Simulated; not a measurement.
LaSb under changes of volume

One of the cells (30.470 Å³/atom); the others are scaled copies at fixed shape and fractional positions:

```
La Sb
1.0
     4.17050    0.00000    0.00000
     0.00000    4.17050    0.00000
     0.00000    0.00000    3.50371
La Sb
1 1
Direct
  0.00000 0.00000 0.00000
  0.50000 0.50000 0.50000
```

The cell comes from a database or a generator and needn't be the stable form of this composition.

```yaml
Program: an electronic-structure code
Functional: PBE
Potentials_or_basis: built-in PAW
Cutoff: "420 eV (not typed: the program's choice for these potentials)"
k_mesh: 7 × 7 × 8
Occupations: fermi-dirac, width 0.05 eV
Spin: no spin polarisation
```

| volume (Å³/atom) | energy over the lowest point (meV/atom) | pressure (GPa) |
| --- | --- | --- |
| 28.642 | 20.16 | 3.9 |
| 29.251 | 8.40 | 2.4 |
| 29.861 | 1.85 | 1.1 |
| 30.470 | 0.00 | -0.1 |
| 31.079 | ? | ? |
| 31.689 | 8.64 | -2.1 |
| 32.298 | 18.35 | -3.0 |

Question: What does the run at 31.079 Å³/atom give?

Answer: Energy over the lowest point 2.40 meV/atom; pressure -1.1 GPa.

Worked out: A Birch-Murnaghan fit of order 3 (a polynomial in V^(-2/3)) to the other rows has its minimum at 30.42 Å³/atom with B0 = V·E''(V) = 56 GPa and B' = 4.1 at fixed shape and positions, which overstates the stiffness. It gives 2.40 meV/atom at 31.079 Å³/atom, against the run's 2.40, and -dE/dV = -1.2 GPa, against -1.1.

Energies are extrapolated to zero smearing.

Timing: 7 timed runs behind this (PBE single point; inputs of 2 atoms) took 1.9 to 2.6 s of wall time each (median 2.5 s), on 2 threads of Arm Neoverse V1. Launch command: `dft run input.yaml --threads 2 --pin off --max-ram 5120MiB --backend cpu --events-out ev --progress --plain --runs-dir out`. The hosts were shared, so the times are rough. The program was a development build.
